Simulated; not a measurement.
# GaN: work and stress of cleavage

These are results of DFT r2SCAN, scalar-relativistic, plane waves, PAW, not measurements. The runs took a 500 eV cutoff, a Γ-centred 6×8×3 mesh and Gaussian smearing (0.05 eV). No spin polarisation. Energies are free energies at this smearing, counted from the undisturbed cell; pressure is positive in compression.

Zero of the scan (as given, not relaxed at this level; it stands at -1.2 GPa; this zinc-blende form isn't the usual structure):

```
Ga N
1.0
     4.50700    0.00000    0.00000
     0.00000    2.25350   -2.25350
     0.00000    6.76050    6.76050
Ga N
6 6
Direct
  0.00000 0.00000 0.91665
  0.50000 0.50000 0.08332
  0.00000 0.00000 0.24998
  0.50000 0.50000 0.41665
  0.00000 0.00000 0.58332
  0.50000 0.50000 0.74998
  0.75000 0.00000 0.41665
  0.25000 0.50000 0.58332
  0.75000 0.00000 0.74998
  0.25000 0.50000 0.91665
  0.75000 0.00000 0.08332
  0.25000 0.50000 0.24998
```

The cut lies on the cell's a–b face, a (0 -1 1) plane (indices in the standard cell, whose axes needn't be the Cartesian ones shown) of area 14.36 Å², between layers 1.59 Å apart. Vector c is lengthened by d along the normal with the atoms' Cartesian places fixed: one unrelaxed cut a cell. The traction is positive where the two halves pull on each other.

```csv
d (Å),energy (J/m²),traction (GPa)
-0.30,1.27,-101.5
-0.15,0.25,-38.2
0.00,0.00,1.2
0.25,0.48,32.0
0.50,1.40,38.8
0.75,2.34,35.3
1.00,3.14,28.1
1.50,4.18,14.5
2.00,4.69,6.7
3.00,5.03,1.4
4.50,5.11,0.1
6.00,5.12,0.0
```

**Question.** What are the work of separation and the cleavage stress, and do they fit the universal binding curve?

**Answer.** The energy levels off near W ≈ 5.12 J/m² (the traction is down to 0.0 GPa), the energy of the two unrelaxed faces, 2.56 J/m² each on average. The largest sampled traction is 38.8 GPa at d = 0.50 Å, and a parabola through it and its two neighbours peaks at σ_max ≈ 39.0 GPa, d ≈ 0.54 Å. The curve E = W[1 − (1 + d/ℓ)exp(−d/ℓ)] peaks in traction at d = ℓ with σ_max = W/(eℓ); with 1 J/m² per Å = 10 GPa this W and σ_max give ℓ = 0.48 Å. A parabola through that curve at the same three d peaks at 0.53 Å, against 0.54 Å here, a fair fit. Real crystals break at far lower stress, because cracks concentrate it, and on the plane of lowest W, which needn't be this one.

The cut is rigid; relaxing the faces lowers these energies and usually the stresses. The start isn't at rest at this level: it stands under -1.2 GPa with forces up to 0.00 eV/Å, so these aren't the figures of the relaxed crystal.

Cost: 12 runs of about 7.8 core-minutes in all, on Intel Xeon 6975P-C (Granite Rapids) (shared hosts).